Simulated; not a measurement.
## Random displacements in W2N

The calculation used DFT PBEsol, scalar-relativistic, plane waves, PAW. The runs took a 420 eV cutoff, a Γ-centred 18×18×4 mesh and Gaussian smearing (0.15 eV). Spin–orbit coupling is left out, which can shift energies with elements as heavy as these. No spin polarisation. Energies are free energies at this smearing, counted from the undisturbed cell; pressure is positive in compression.

Reference structure (relaxed at this level; it needn't be the usual structure):

```
W N
1.0
     2.80246    0.00000    0.00000
    -1.40123    2.42701    0.00000
     0.00000    0.00000   17.45168
W N
6 3
Cartesian
  0.0000 0.0000 1.3251
  0.0000 0.0000 16.1266
  0.0000 1.6180 4.5814
  1.4012 0.8090 12.8703
  0.0000 1.6180 7.2879
  1.4012 0.8090 10.1637
  0.0000 0.0000 8.7258
  0.0000 1.6180 2.6297
  1.4012 0.8090 14.8220
```

The atoms are displaced (Å, in the unstrained cell):

| atom | ux | uy | uz |
| --- | --- | --- | --- |
| W1 | 0.078 | 0.071 | -0.069 |
| W2 | -0.039 | 0.035 | 0.023 |
| W3 | 0.009 | -0.021 | 0.004 |
| W4 | -0.026 | -0.038 | 0.013 |
| W5 | -0.110 | 0.030 | 0.043 |
| W6 | -0.007 | -0.025 | -0.009 |
| N7 | 0.022 | -0.002 | 0.005 |
| N8 | 0.021 | -0.039 | -0.044 |
| N9 | 0.051 | -0.011 | 0.035 |

Strain (Voigt, engineering shear): (-0.0302, 0.0372, 0.0192, 0.0139, -0.0349, 0.1591).

Problem. What are the energy change, the stress and the forces?

Solution. ΔE = 163.1 meV/atom; stress (xx, yy, zz, yz, xz, xy; compression positive) (9.58, -0.34, -9.14, 0.36, 1.15, -16.81) GPa.
| atom | Fx (eV/Å) | Fy | Fz |
| --- | --- | --- | --- |
| W1 | -1.69 | 0.54 | 1.10 |
| W2 | 2.97 | -1.64 | 0.39 |
| W3 | 0.46 | -0.25 | -0.80 |
| W4 | -0.31 | -0.06 | 0.29 |
| W5 | 0.52 | -0.33 | -1.23 |
| W6 | 0.00 | 0.20 | 0.26 |
| N7 | -0.59 | 0.40 | 0.85 |
| N8 | 1.27 | -0.16 | 0.82 |
| N9 | -2.62 | 1.31 | -1.68 |

Cost: 1 run of about 4.3 core-minutes, on Intel Xeon 6975P-C (Granite Rapids) (shared hosts).